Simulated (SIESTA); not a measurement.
Crystal: CuO (Tenorite).

```
Cu O
1.0
     2.34465   -1.71340    0.00000
     2.34465    1.71340    0.00000
    -0.86055    0.00000    5.05944
Cu O
2 2
Direct
  0.49680 0.00320 0.50000
  0.00320 0.49680 0.00000
  0.40560 0.57140 0.75370
  0.57140 0.40560 0.25370
```

Base run:

| Property | Result |
| --- | --- |
| Program | SIESTA 5.4.2 |
| Functional | PBEsol |
| Potentials or basis | PseudoDojo 0.4 standard (PBEsol files) |
| Basis | SZ (energy shift 0.003 Ry) |
| Grid cutoff | 800 Ry |
| Energy shift | 0.003 Ry |
| k mesh | 10 × 10 × 5 |
| Occupations | fermi-dirac, width 0.05 eV |
| Spin | no spin polarisation |

Its results: band gap on the k mesh none (metal or under the smearing width); pressure 5.7 GPa; largest force 1.105 eV/Å.

Problem. The run is repeated on the same cell with these changes: basis from SZ (energy shift 0.003 Ry) to DZP (energy shift 0.003 Ry; two zetas on semicore shells). What comes out?

Solution. Band gap on the k mesh none (metal or under the smearing width); pressure -1.5 GPa; largest force 0.783 eV/Å.

Caveats: short orbitals over semicore shells can move pressures by several GPa; the basis of atomic orbitals isn't converged, which shifts pressures, moduli and gaps; the run has no spin polarisation; semilocal functionals often make such compounds metallic where correlation or magnetic order opens a gap, which also shifts bond lengths; the basis has no polarisation orbitals (some runs); forces of over 1 eV/Å show positions far from the minimum, so gaps and moduli don't describe the material at rest (some runs).

Run times: of two timed runs behind this (PBEsol band structure; inputs of 4 atoms), the shorter took 29 s of wall time and the longer 1.8 min, on one thread of AMD EPYC 7R43 (Zen 3). Launch command: `siesta CuO.fdf > CuO.out 2>&1`. The hosts were shared, so the times are rough.
